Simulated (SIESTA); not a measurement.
## Tl3Pb2 in SIESTA: convergence with EnergyShift

Input of the first run (EnergyShift 0.05); the others differ in this setting and in those tied to it:

File run.py:

```python
from ase import Atoms
from ase.calculators.siesta import Siesta
from ase.units import Ry, GPa

atoms = Atoms(
    ['Tl', 'Pb', 'Tl', 'Pb', 'Tl'],
    cell=[
        [3.4863518009, 0.0, 0.0],
        [-1.7431759004, 3.019269226, 0.0],
        [0.0, 0.0, 26.6264373032],
    ],
    scaled_positions=[
        [0.3333333333, 0.6666666667, 0.2816749351],
        [0.6666666667, 0.3333333333, 0.3908374676],
        [0.0, 0.0, 0.5],
        [0.3333333333, 0.6666666667, 0.6091625324],
        [0.6666666666, 0.3333333333, 0.7183250649],
    ],
    pbc=True,
)

fdf = {
    'SCFMustConverge': False,
    'OccupationFunction': 'FD',
    'ElectronicTemperature': '0.05 eV',
    'Slab.DipoleCorrection': 'vacuum',
    'MaxSCFIterations': '120',
    'SCF.Mixer.Method': 'Pulay',
    'SCF.Mixer.Weight': '0.25',
    'SCF.Mixer.History': '8',
    'SCF.DM.Tolerance': '5.0e-05',
    'SCF.H.Tolerance': '1.0e-03 eV',
    'WriteForces': 'true',
    'Charge.Mulliken': 'end',
    'PAO.Basis': ['Tl.1 4', 'n=6 0 2', '  4.753 0.000', 'n=6 1 2', '  6.471 0.000', 'n=5 2 2', '  3.215 0.000', 'n=6 2 1', '  6.471', 'Pb.2 4', 'n=6 0 2', '  4.493 0.000', 'n=6 1 2', '  5.949 0.000', 'n=5 2 2', '  3.033 0.000', 'n=6 2 1', '  5.949'],
}
calc = Siesta(
    label="Tl3Pb2",
    command="siesta < PREFIX.fdf > PREFIX.out",
    pseudo_path="pseudos",
    pseudo_qualifier="",
    xc=('GGA', 'PBE'),
    basis_set="DZP",
    mesh_cutoff=500 * Ry,
    energy_shift=0.05 * Ry,
    kpts=[7, 7, 1],
    spin="non-polarized",
    fdf_arguments=fdf,
)
atoms.calc = calc

print(f"energy = {atoms.get_potential_energy():.6f} eV")
free = atoms.get_potential_energy(force_consistent=True)
print(f"free energy = {free:.6f} eV")
print("forces (eV/A):")
print(atoms.get_forces(apply_constraint=False).round(6))
print("stress (GPa, Voigt order, tension positive):", (atoms.get_stress() / GPa).round(4))
```

Potentials or basis: PseudoDojo 0.4 standard (PBE files), DZP (energy shift 0.05 Ry; two zetas on semicore shells).

Command:

```bash
$ python run.py
```

Hardware: 1 thread of Arm Neoverse V2 (shared host).

```tsv
EnergyShift	energy less the tightest run, at zero smearing (meV/atom)	largest force (eV/Å)	SCF cycles	CPU time (s)	peak memory (GiB)
0.05	3461.94	0.350	13	37	0.33
0.03	1915.51	0.500	12	46	0.37
0.02	1156.32	0.219	11	55	0.42
0.01	573.46	0.127	13	91	0.49
0.005	280.95	0.132	11	120	0.59
0.003	141.31	0.103	11	140	0.63
0.002	70.68	0.101	14	180	0.65
0.001	0.00	0.113	15	210	0.66
```

Not settled before the last step: the energy (to 1 meV/atom), the largest force (to 0.005 eV/Å). The tightest run that finished is the yardstick and may itself not be fully converged.

Caveat, for the tightest run too: the basis of atomic orbitals isn't converged, which shifts pressures, moduli and gaps. Spin-orbit coupling is left out, which matters for the levels of Pb, Tl.
